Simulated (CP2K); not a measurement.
The system is Ti2Sn.

```
CELL_PARAMETERS angstrom
4.65300 0.00000 0.00000
-2.32650 4.02962 0.00000
0.00000 0.00000 5.70000
ATOMIC_POSITIONS crystal
Sn 0.66667 0.33333 0.75000
Sn 0.33333 0.66667 0.25000
Ti 0.00000 0.00000 0.50000
Ti 0.00000 0.00000 0.00000
Ti 0.66667 0.33333 0.25000
Ti 0.33333 0.66667 0.75000
```

* Program: CP2K 2026.2
* Task: single point
* Functional: PBEsol
* Potentials or basis: POTENTIAL_UZH Sn GTH-PBE-q4, Ti GTH-PBE-q12; TZVP-MOLOPT-PBE-GTH basis
* Density cutoff: 6123 eV
* k mesh: 7 × 7 × 5
* Occupations: fermi-dirac, width 0.05 eV
* Spin: no spin polarisation

On this cell: pressure 2.6 GPa; largest force 0.015 eV/Å; band gap on the k mesh 0.12 eV, indirect (least direct gap 0.15 eV).

The same run follows on a disturbed copy (atoms moved at random, drawn with an rms of 0.05 Å):

```
Sn Ti
1.0
     4.65300    0.00000    0.00000
    -2.32650    4.02962    0.00000
     0.00000    0.00000    5.70000
Sn Ti
2 4
Cartesian
  2.3712 1.3762 4.2532
  -0.0125 2.6375 1.4166
  0.0083 -0.0262 2.8532
  0.0178 -0.0429 0.0014
  2.3381 1.3245 1.4491
  0.0139 2.7030 4.2841
```

What changes?

The energy moves by +6.0 meV/atom; pressure 2.8 GPa; largest force 0.682 eV/Å; band gap on the k mesh 0.11 eV, indirect (least direct gap 0.13 eV).

Forces in eV/Å, atoms in the order of the input:
```
Sn  -0.394 -0.442  0.339
Sn   0.336  0.337  0.088
Ti   0.039  0.065  0.008
Ti  -0.030  0.170  0.039
Ti  -0.220 -0.220 -0.320
Ti   0.263  0.091 -0.169
```

Stress tensor (GPa, compression positive):
```
 5.83  0.72  0.01
 0.72  4.98  0.00
 0.01  0.00 -2.53
```

Caveats: the potentials were made for another functional, which shifts forces and pressure; spin-orbit coupling is left out, which moves the levels of the heavy elements; an odd mesh through Γ misses points on the zone boundary, where band edges often lie; the basis of atomic orbitals isn't converged, which shifts pressures, moduli and gaps.

Of two timed runs behind this (PBEsol single point; inputs of 6 atoms), the shorter needed 46 s of wall time and the longer 73 s, on 3 MPI ranks of Arm Neoverse V2. Launch command: `OMP_NUM_THREADS=1 mpirun -n 3 cp2k.psmp -i ti2sn_scf.inp -o ti2sn_scf.out`. The hosts were shared with other jobs.
